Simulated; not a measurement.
# ZrIr: compression at zero temperature

An exercise on one series of results from a longer session: the logs are not shown, and one member is left open.

Computed with an electronic-structure code (DFT PBE, scalar-relativistic, plane waves, PAW, unless a step's input says otherwise).

1 further run of the same task is left out (set aside as unsound or not needed).

## The structure to begin with

Symmetry: Pm-3m, No. 221, cubic system. Conventional cell: a = 3.305 Å, b = 3.305 Å, c = 3.305 Å, α = 90.00°, β = 90.00°, γ = 90.00°. Around Zr (site symmetry m-3m) lie 8 Ir at 2.86 Å. Around Ir (site symmetry m-3m) lie 8 Zr at 2.86 Å.

As a file:

```
Zr Ir
1.0
     3.30450    0.00000    0.00000
     0.00000    3.30450    0.00000
     0.00000    0.00000    3.30450
Zr Ir
1 1
Direct
  0.50000 0.50000 0.50000
  0.00000 0.00000 0.00000
```

It is the result of an earlier relaxation at this level (volume 18.04 Å³/atom; gap on the mesh: none (metal)).

The first run:

The input, input.yaml:

```yaml
crystal:
  lattice:
    - [3.3258103525, 0.0, 0.0]
    - [0.0, 3.3258103525, 0.0]
    - [0.0, 0.0, 3.3258103525]
  atoms:
    - { symbol: Zr, position: [0.5, 0.5, 0.5] }
    - { symbol: Ir, position: [0.0, 0.0, 0.0] }
basis:
  ecutwfc: 420
kpoints:
  mp_grid: { grid: [12, 12, 12] }
hamiltonian:
  xc: pbe
scf:
  occupations: { method: gaussian, width: 0.1 }
output:
  forces: true
  stress: true
  eigenvalues: true
relax:
  adjacent_minimum: "off"
  f_tol: 0.008
  max_steps: 50
  cell: { stress_tol: 0.08, p_target: -2.0 }
```

Launch:

```bash
dft run input.yaml --threads 1 --pin off --max-ram 1331MiB --backend cpu --events-out ev --progress --plain --runs-dir out
```

Steps of the session up to this table: -2 GPa; Target pressure 2 GPa; 5 GPa; Target pressure 10 GPa; Target pressure 20 GPa; 40 GPa.

One table of the session follows, with a row left open; its other results are not shown here.

It belongs to the step «Volume, cell and gap against pressure». Lengths are those of the vectors of the cell that was run:

| P (GPa) | V (Å³/atom) | a (Å) | b (Å) | c (Å) | ΔH (eV/atom) |
| --- | --- | --- | --- | --- | --- |
| -2 | 18.24 | 3.317 | 3.317 | 3.317 | -0.226 |
| 0 | 18.04 | 3.305 | 3.305 | 3.305 | 0.000 |
| 2 | 17.86 | 3.293 | 3.293 | 3.293 | 0.224 |
| 5 | 17.59 | 3.277 | 3.277 | 3.277 | 0.556 |
| 10 | 17.21 | 3.253 | 3.253 | 3.253 | 1.099 |
| 20 | ? | ? | ? | ? | ? |
| 40 | 15.51 | 3.142 | 3.142 | 3.142 | 4.151 |

Estimate the missing values for P (GPa) = 20.

Worked estimate for «V (Å³/atom)». A straight line through the neighbours (10, 17.21) and (40, 15.51) gives 17.21 + (15.51 − 17.21) × (20 − 10) / (40 − 10) = 16.64; a parabola fitted to 3 rows on both sides gives 16.53.

**Answer.** V (Å³/atom): 16.54; a (Å): 3.210; b (Å): 3.210; c (Å): 3.210; ΔH (eV/atom): 2.151. In «V (Å³/atom)» the line misses by +0.10 and the parabola by -0.01.

ΔH is E + PV over the energy at zero pressure; a, b and c are the vectors of the computed cell. 

Cost: 7 timed runs behind this (inputs of 2 atoms) needed 5.8 to 15 s of wall time each (median 12 s), on one thread of Arm Neoverse V2 (where recorded). Among them: PBE cell relaxation, 13 s. Some hosts were shared, and the program was a development build.
